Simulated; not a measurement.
# Relaxed lattice of Hf3N2 against the functional

Method: plane-wave DFT with PAW (420 eV, 500 eV for r²SCAN). Each run relaxes cell and atoms to zero pressure from this start:

```
Hf N
1.0
     1.59943    0.92343    7.75484
    -1.59943    0.92343    7.75484
     0.00000   -1.84686    7.75484
Hf N
3 2
Direct
  0.77942 0.77942 0.77942
  0.22058 0.22058 0.22058
  0.00000 0.00000 0.00000
  0.61192 0.61192 0.61192
  0.38808 0.38808 0.38808
```

- Γ-centred k-mesh: 12×12×12
- occupation rule: Gaussian smearing, 0.1 eV
- spin treatment: unpolarised

Lengths are those of the conventional cell, space group R-3m.

**Question.** Order by relaxed volume, smallest first.
A. LDA
B. PBEsol
C. PBE

**Answer.** A (13.29 Å³/atom), B (13.61 Å³/atom), C (14.05 Å³/atom).

| functional | a (Å) | c (Å) | volume (Å³/atom) | gap on mesh (eV) |
| --- | --- | --- | --- | --- |
| LDA | 3.169 | 22.928 | 13.29 | metal |
| PBEsol | 3.193 | 23.125 | 13.61 | metal |
| PBE | 3.226 | 23.387 | 14.05 | metal |

1 further run of this set didn't finish or converge.

Cost: 3 runs of about 34 core-minutes in all, on Intel Xeon Processor @ 2.50GHz (Skylake/Cascade Lake) (shared hosts).